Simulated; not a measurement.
A run of the program is set up as follows.

File input.yaml:

```yaml
crystal:
  lattice:
    - [3.916, 0.0, 0.0]
    - [0.0, 3.916, 0.0]
    - [0.0, 0.0, 8.077]
  atoms:
    - { symbol: Bi, position: [0.5, 0.0, 0.846] }
    - { symbol: Bi, position: [0.0, 0.5, 0.154] }
    - { symbol: Br, position: [0.5, 0.0, 0.347] }
    - { symbol: Br, position: [0.0, 0.5, 0.653] }
    - { symbol: O, position: [0.5, 0.5, 0.0] }
    - { symbol: O, position: [0.0, 0.0, 0.0] }
hamiltonian:
  xc: lda
  pseudopotentials: { kind: paw }
kpoints:
  mp_grid: { grid: [7, 7, 4] }
  band_path:
    path:
      - [[0.0, 0.0, 0.0], [0.0, 0.5, 0.0], [0.5, 0.5, 0.0], [0.0, 0.0, 0.0], [0.0, 0.0, 0.5], [0.0, 0.5, 0.5], [0.5, 0.5, 0.5], [0.0, 0.0, 0.5]]
      - [[0.0, 0.5, 0.0], [0.0, 0.5, 0.5]]
      - [[0.5, 0.5, 0.0], [0.5, 0.5, 0.5]]
    npoints: 14
scf:
  occupations: { method: fermi_dirac, width: 0.05 }
  n_extra_bands: 15
output:
  forces: true
  stress: true
  eigenvalues: true
  fatbands: false
```

Potentials or basis: built-in PAW.

The run is started by

```console
$ dft run input.yaml --threads 2 --pin off --max-ram 5632MiB --backend cpu --events-out ev --progress --plain --runs-dir out
```

(1) Predict the band gap along the path.

(2) Predict the pressure.

(3) Predict the largest force.

(4) What does it give for the band gap on the k mesh?

Results:

(1) 2.04 eV, indirect (least direct gap 2.21 eV).

(2) -2.6 GPa.

(3) 0.192 eV/Å.

(4) 2.05 eV, indirect (least direct gap 2.21 eV).

Caveat: the pressure holds a Pulay correction of +0.3 GPa for the finite cutoff; spin-orbit coupling is left out, which as a rule narrows the gap of such compounds by several tenths of an eV; the PAW data sets come from PBE, with cores solved anew for the run's functional, which leaves a small shift of forces and pressure.

Timing: the LDA band structure behind this (6 atoms in its input) needed 15 s (wall time) on 2 threads of Arm Neoverse V1, with a peak memory of 0.55 GiB. The host was shared, and the program was a development build.
